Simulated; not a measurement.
Al₂InN₃ (Cmc2_1)

Method: DFT PBEsol, scalar-relativistic, plane waves, PAW.

Cutoff 420 eV; k points 6×6×6 on the computed 12-atom cell (Γ-centred); Gaussian smearing, width 0.02 eV; no spin polarisation.

The structure is relaxed at this level of theory with its symmetry kept. Whether it is the stable form of this composition wasn't checked.

```cif
data_structure
_symmetry_space_group_name_H-M 'P 1'
_symmetry_Int_Tables_number 1
_cell_length_a 5.6277
_cell_length_b 5.6277
_cell_length_c 5.2074
_cell_angle_alpha 90.000
_cell_angle_beta 90.000
_cell_angle_gamma 59.803
_cell_volume 142.54
loop_
_atom_site_label
_atom_site_type_symbol
_atom_site_fract_x
_atom_site_fract_y
_atom_site_fract_z
_atom_site_occupancy
Al1 Al 0.00796 0.33500 0.99166 1
Al2 Al 0.66500 0.99204 0.99166 1
Al3 Al 0.99204 0.66500 0.49166 1
Al4 Al 0.33500 0.00796 0.49166 1
In1 In 0.32216 0.67784 0.98716 1
In2 In 0.67784 0.32216 0.48716 1
N1 N 0.03539 0.33340 0.35624 1
N2 N 0.66660 0.96461 0.35624 1
N3 N 0.96461 0.66660 0.85624 1
N4 N 0.33340 0.03539 0.85624 1
N5 N 0.29999 0.70001 0.40504 1
N6 N 0.70001 0.29999 0.90504 1
```

Q: Formation energy from the elements' standard states (uncorrected)?

A: -0.972 eV/atom.

Q: Kohn–Sham band gap?

A: 2.25 eV, direct at Γ.

Q: Löwdin character of the top 1 eV of the valence band?

A: N 2p 88 %.

Q: Löwdin character of the lowest 1 eV of the conduction band?

A: N 2s 30 %, N 2p 27 %, In 5s 21 %, Al 3s 9 %.

Q: Electron masses at the edge by Cartesian direction of the standard setting (m_e; degenerate bands sorted by energy; no spin-orbit coupling)?

A: x: 0.25; y: 0.25; z: 0.24.

Q: Hole masses at the edge by Cartesian direction of the standard setting (m_e; degenerate bands sorted by energy; no spin-orbit coupling)?

A: x: 3.7; y: 3.3; z: 0.21.

Q: Bulk modulus?

A: 178 GPa.

Q: Its pressure derivative?

A: 4.1.

Q: Electronic dielectric constant xx, yy, zz of the standard setting (independent particles)?

A: 5.7, 5.8, 5.9.

Run times: 14 of the runs behind this took 0.42 s to 15 min of wall time each (median 2.1 min), on 1 to 4 threads of Intel Xeon at 2.5 GHz (Skylake/Cascade Lake) or Intel Xeon at 2.7 GHz (where recorded). Of these: PBEsol cell relaxation, 62 s on 4 threads; PBEsol fixed-volume relaxation (7 runs), 1.9 to 2.5 min each on 2 threads; PBEsol single point, 3 min on 2 threads. The times give a sense of scale, and aren't a controlled comparison. Some hosts were shared, and the program was a development build.
